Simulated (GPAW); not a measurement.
The system is CsAu.

```
CELL_PARAMETERS angstrom
4.25800 0.00000 0.00000
0.00000 4.25800 0.00000
0.00000 0.00000 4.25800
ATOMIC_POSITIONS crystal
Au 0.00000 0.00000 0.00000
Cs 0.50000 0.50000 0.50000
```

Base run:

```yaml
Program: GPAW 26.7.0
Functional: PBEsol
Potentials_or_basis: PAW data sets generated in the run's folder for this functional
Cutoff: 600 eV
Basis: pw
k_mesh: 6 × 6 × 6
Occupations: fermi-dirac, width 0.05 eV
Spin: no spin polarisation
Hubbard_terms: Au d U = 1 eV
```

Its results: band gap on the k mesh 0.75 eV, indirect (least direct gap 1.39 eV); pressure -0.6 GPa.

Q: The run is repeated on the same cell with these changes: hubbard terms from Au d U = 1 eV to Au d U = 4 eV. What comes out?

A: Band gap on the k mesh 0.51 eV, indirect (least direct gap 1.16 eV); pressure -0.4 GPa.

Caveats: with these Cu and Au data sets, volumes or pressures lay over 1.5 % or 2 GPa off other programs in two to four cells of ten; spin-orbit coupling is left out, which moves the levels of the heavy elements; the U is typed as a test and isn't derived for this compound.

Run times: two timed runs behind this (PBEsol+U band structure; inputs of 2 atoms) took 91 s of wall time each, on one thread of Arm Neoverse V1. The hosts were shared with other jobs, which can slow a run.
